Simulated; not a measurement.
## NiBr₂: all-electron results

```
CELL_PARAMETERS angstrom
1.85750 1.07243 6.10000
-1.85750 1.07243 6.10000
0.00000 -2.14486 6.10000
ATOMIC_POSITIONS crystal
Ni 0.00000 0.00000 0.00000
Br 0.25500 0.25500 0.25500
Br 0.74500 0.74500 0.74500
```

Atom numbers follow the list: Ni1, Br2, Br3.

The cell is COD entry 1010054, as deposited and not checked against the literature; nothing was relaxed. It is an old determination, and later ones may differ.

Other magnetic orders may lie lower; this is the state that the run reached.

Methods: DFT, PBE, all-electron LAPW, scalar-relativistic; DFT, PBE, PAW with the program's default frozen-core files, scalar-relativistic; DFT, PBE, all-electron PAW with datasets made for the crystal, scalar-relativistic.

For LAPW: a Γ-centred 12×12×12 k mesh, Fermi–Dirac smearing of 0.05 eV, basis error target 1 meV/atom, spin-polarised from start moments Ni1 1.5 μB. PAW takes a cutoff of 420 eV at this cell. The crystal-made all-electron datasets (AE datasets) take a cutoff of 240 eV at this cell. The runs share mesh, smearing and spin set-up. Values come from LAPW unless marked.

| Quantity | Value |
| --- | --- |
| Pressure at this cell | -0.97 GPa |
| Band gap | 0.74 eV |
| Stress xx, yy, zz (compression positive) | -1.16, -1.16, -0.57 GPa |
| Largest force | 0.377 eV/Å on Br2 |
| Moment of the cell | 2.00 μB |
| Moments in the spheres | Ni1 1.42, Br2 0.24 μB |
| Smallest direct gap on the path | 0.98 eV |
| Löwdin charges (with 0.18 e of the cell spilling out of the atomic basis, so their sizes and signs hang on that basis) | Ni1 0.84, Br2 -0.33 e |
| Bader charges (from the PAW run) | Ni1 +0.80, Br2 -0.40 e |
| Contact hyperfine fields (crystal-made datasets) | Ni1 -16.2, Br2 13.3 T, core polarisation included, positive along the moment of the spin-up electrons |
| Volume per atom | 24.30 Å³ |

Run times: 3 timed runs behind this (inputs of 3 atoms) needed 52 s to 3 min of wall time each, on one thread (processor not recorded). The program was a development build.
